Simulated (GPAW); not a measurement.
CrN:

```
Cr N
1.0
     0.00000    2.19986    2.19986
     2.19986    0.00000    2.19986
     2.19986    2.19986    0.00000
Cr N
1 1
Direct
  0.75000 0.75000 0.75000
  0.00000 0.00000 0.00000
```

The cell comes from a database or a generator and needn't be the stable form of this composition.

```yaml
Program: GPAW 26.7.0
Task: relaxation of cell and atoms
Functional: PBEsol
Dispersion: D4
Potentials_or_basis: PAW data sets generated in the run's folder for this functional
Cutoff: 800 eV
Basis: pw
k_mesh: 10 × 10 × 10
Occupations: fermi-dirac, width 0.05 eV
Spin: collinear spin, ferromagnetic start
Starting_moments: "[3.0, 0.0] μB"
```

At the start: pressure -9.4 GPa; volume 10.65 Å³/atom.

**Question.** How do energy, volume and symmetry change on relaxing?

**Answer.** Over 3 steps the energy falls by 11.5 meV/atom and the volume is 10.18 Å³/atom (-4.3 %); space group F-43m (No. 216, to 0.05 Å); moment 1.74 μB per cell.

The path:
| step | energy change (eV) | largest force (eV/Å) | pressure (GPa) | volume (Å³) |
| --- | --- | --- | --- | --- |
| 1 | 0.0000 | 0.0000 | -9.40 | 21.29 |
| 2 | -0.0124 | 0.0000 | -6.65 | 21.01 |
| 3 | -0.0230 | 0.0004 | -0.19 | 20.37 |

Final structure:
```xyz
2
Lattice="0.0000 2.1676 2.1676 2.1676 0.0000 2.1676 2.1676 2.1676 0.0000" Properties=species:S:1:pos:R:3 pbc="T T T"
Cr    3.2514    3.2514    3.2514
N     0.0000    0.0000    0.0000
```

Caveat: each step starts from the last one's moments, so a moment once lost doesn't come back; the real-space grid changes only in steps as the cell moves; a cell with one magnetic atom can't hold antiferromagnetic order, which such compounds often take; pairwise dispersion overbinds metals, which lowers pressure and volume.

Timing: the PBEsol+D4 cell relaxation behind this (2 atoms in its input) took 3.4 min (wall time) on one thread of Arm Neoverse V2. The host was shared with other jobs, which can slow a run.
